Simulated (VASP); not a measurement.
A run of VASP 6.6.1:

The input INCAR:

```
SYSTEM = GaS
PREC = Accurate
ENCUT = 520
EDIFF = 1E-6
ISMEAR = 0
SIGMA = 0.01
LREAL = .False.
LASPH = .True.
NELM = 60
ALGO = Normal
ISIF = 2
LWAVE = .False.
LCHARG = .False.
GGA = CA
IBRION = 2
NSW = 60
EDIFFG = -0.01
```

KPOINTS

```
regular mesh
0
Gamma
  7 7 2
  0 0 0
```

File POSCAR:

```
GaS
1.0
    3.5850000000      0.0000000000      0.0000000000
   -1.7925000000      3.1047010726      0.0000000000
    0.0000000000      0.0000000000     15.5000000000
Ga S
4 4
Selective dynamics
Direct
    0.6653650000      0.3325330000      0.8297130000  F F F
    0.3237570000      0.6618670000      0.3318890000  T T T
    0.6647490000      0.3311380000      0.6715800000  T T T
    0.3336270000      0.6599060000      0.1689440000  T T T
    0.6694100000      0.3368930000      0.4007390000  T T T
    0.3333930000      0.6715010000      0.9011870000  T T T
    0.6692250000      0.3345480000      0.0993320000  T T T
    0.3251020000      0.6618760000      0.6001760000  T T T
```

Potentials or basis: VASP PAW LDA potentials, release 64 (Ga_d, S).

Run with:

```console
$ cat potpaw_LDA.64/Ga_d/POTCAR potpaw_LDA.64/S/POTCAR > POTCAR
$ mpirun -np 1 vasp_std > vasp.out
```

Hardware: 1 thread of Intel(R) Xeon(R) Platinum 8559C (Emerald Rapids), on a shared host.

Problem. Estimate the wall time of this run.

Solution. Run time: 28 min on 1 thread of Intel(R) Xeon(R) Platinum 8559C (Emerald Rapids) (shared host), peak memory 0.42 GiB. Counts: scf iterations 96, k points 50, ion steps 14.
